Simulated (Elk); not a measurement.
An inverse problem

Cell vectors (Å):

```
 2.7608  0.0000  0.0000
-1.3804  2.3909  0.0000
 0.0000  0.0000  4.4582
```

| atom | a | b | c |
| --- | --- | --- | --- |
| X | 0.3333 | 0.6667 | 0.2500 |
| X | 0.6667 | 0.3333 | 0.7500 |

The calculation used LDA, all-electron APW+lo in Elk 11.2.3 with local patches, scalar-relativistic. k mesh 12×12×6, Fermi-Dirac smearing of 0.027 eV, RKmax 7.5, momentum cutoff 8 bohr⁻¹.

Directional Compton profiles J(p) of the electrons in bands (cores left out) of a crystal in the impulse approximation, Kohn-Sham momentum density, no correlation correction, a cell; Cartesian axes as in the cell vectors.

```json
{"Directions": "x, y, z"}
```

| momentum (bohr⁻¹) | profile first (bohr) |
| --- | --- |
| 0 | 12.98 |
| 0.25 | 12.37 |
| 0.5 | 11.3 |
| 0.75 | 10.14 |
| 1 | 8.656 |
| 1.25 | 6.652 |
| 1.5 | 5.243 |
| 1.75 | 3.763 |
| 2 | 2.994 |
| 2.25 | 2.621 |
| 2.5 | 2.294 |
| 2.75 | 2.022 |
| 3 | 1.81 |
| 3.25 | 1.696 |
| 3.5 | 1.597 |
| 3.75 | 1.49 |
| 4 | 1.388 |

Q: All X atoms are one element. Which one was computed?

A: Re; the crystal is Re (P6_3/mmc).

Caveats: no spin-orbit coupling on heavy atoms; this read-out of Elk was held against a second program or published values on a few crystals only; momentum cutoff trims the tails of tight shells; anisotropy of a metal carries mesh noise.

Timing: the Elk run behind this (2 atoms in its input, one SCF iteration) needed 2.5 min of wall time on one thread of Arm Neoverse V1. The command was `OMP_NUM_THREADS=1 elk`. The host was shared, so the time is rough.
